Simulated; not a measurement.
**Ti2C: tests of the settings**

The task here is to estimate one member of a computed series from the others.

Program: an electronic-structure code. Level of theory: DFT PBE, scalar-relativistic, plane waves, PAW for the base; runs at other levels say so in their headings and inputs. These are calculated values, not measurements.

1 further run of the same task is left out (set aside as unsound or not needed).

### The starting structure

It takes space group R-3m (No. 166, trigonal). The conventional cell has a = 3.081 Å, b = 3.081 Å, c = 14.441 Å, α = 90.00°, β = 90.00°, γ = 120.00°. Around Ti (site symmetry 3m) lie 3 C at 2.11 Å. C (site symmetry -3m) is surrounded by 6 Ti at 2.11 Å.

Structure file:

```cif
data_structure
_symmetry_space_group_name_H-M 'P 1'
_symmetry_Int_Tables_number 1
_cell_length_a 5.1320
_cell_length_b 5.1320
_cell_length_c 5.1320
_cell_angle_alpha 34.941
_cell_angle_beta 34.941
_cell_angle_gamma 34.941
_cell_volume 39.58
loop_
_atom_site_label
_atom_site_type_symbol
_atom_site_fract_x
_atom_site_fract_y
_atom_site_fract_z
_atom_site_occupancy
Ti1 Ti 0.24550 0.24550 0.24550 1
Ti2 Ti 0.75450 0.75450 0.75450 1
C1 C 0.50000 0.50000 0.50000 1
```

Source of the structure: the Materials Project (structure only). It is taken as it stands there.

### The base input

The input, input.yaml:

```yaml
crystal:
  lattice:
    - [1.540698181, 0.8895225095, 4.8137698526]
    - [-1.540698181, 0.8895225095, 4.8137698526]
    - [0.0, -1.779045019, 4.8137698526]
  atoms:
    - { symbol: Ti, position: [0.24549783, 0.24549783, 0.24549783] }
    - { symbol: Ti, position: [0.75450217, 0.75450217, 0.75450217] }
    - { symbol: C, position: [0.5, 0.5, 0.5] }
basis:
  ecutwfc: 420
kpoints:
  mp_grid: { grid: [18, 18, 18] }
hamiltonian:
  xc: pbe
scf:
  occupations: { method: gaussian, width: 0.1 }
output:
  forces: true
  stress: true
  eigenvalues: true
  populations: true
```

Its results, from an earlier run: -1750.7441 eV/atom at zero smearing, pressure 0.55 GPa, largest force 0.003 eV/Å, no gap on the mesh, in 7 SCF cycles and 8.1 s.

The first run:

The input, input.yaml:

```yaml
crystal:
  lattice:
    - [1.540698181, 0.8895225095, 4.8137698526]
    - [-1.540698181, 0.8895225095, 4.8137698526]
    - [0.0, -1.779045019, 4.8137698526]
  atoms:
    - { symbol: Ti, position: [0.24549783, 0.24549783, 0.24549783] }
    - { symbol: Ti, position: [0.75450217, 0.75450217, 0.75450217] }
    - { symbol: C, position: [0.5, 0.5, 0.5] }
basis:
  ecutwfc: 420
kpoints:
  mp_grid: { grid: [18, 18, 18] }
hamiltonian:
  xc: lda
scf:
  occupations: { method: gaussian, width: 0.1 }
output:
  forces: true
  stress: true
  eigenvalues: true
  write_density: true
  write_potential: true
  elf: true
  volumetric_format: npy
relax:
  adjacent_minimum: "off"
  f_tol: 0.01
  max_steps: 60
  cell: { stress_tol: 0.05 }
```

Launch:

```console
> dft run input.yaml --threads 1 --pin off --max-ram 2560MiB --backend cpu --events-out ev --progress --plain --runs-dir out
```

Among the steps run: Relaxing with functional LDA; Relaxing with functional PBEsol; Relaxing with functional PBE; Relaxing with functional r2SCAN.

One of the session's tables, all rows but one given; the rest of the session is left out.

It belongs to the step «The sweep of the functional of a full relaxation side by side». 

| functional | a (Å) | c (Å) | volume (Å³/atom) |
| --- | --- | --- | --- |
| LDA | 3.027 | 14.165 | 12.49 |
| PBEsol | 3.053 | 14.318 | 12.84 |
| PBE | 3.084 | 14.482 | 13.25 |
| r2SCAN | ? | ? | ? |

Estimate the missing values for r2SCAN.

As computed: a (Å): 3.078; c (Å): 14.463; volume (Å³/atom): 13.18. In the column «a (Å)» it lies between PBEsol (3.053) and PBE (3.084).

Wall time of the runs with 3 atoms in the input, where recorded: PBE single point, 39 s; PBE cell relaxation, 41 s; PBEsol cell relaxation, 49 s; r2SCAN cell relaxation, 57 s; LDA cell relaxation, 69 s. They ran on one thread of AMD EPYC 9B45 (Zen 5) or Intel Xeon Platinum 8259CL (Skylake/Cascade Lake). This isn't a like-for-like benchmark. The hosts were shared with other jobs. The program was a development build.
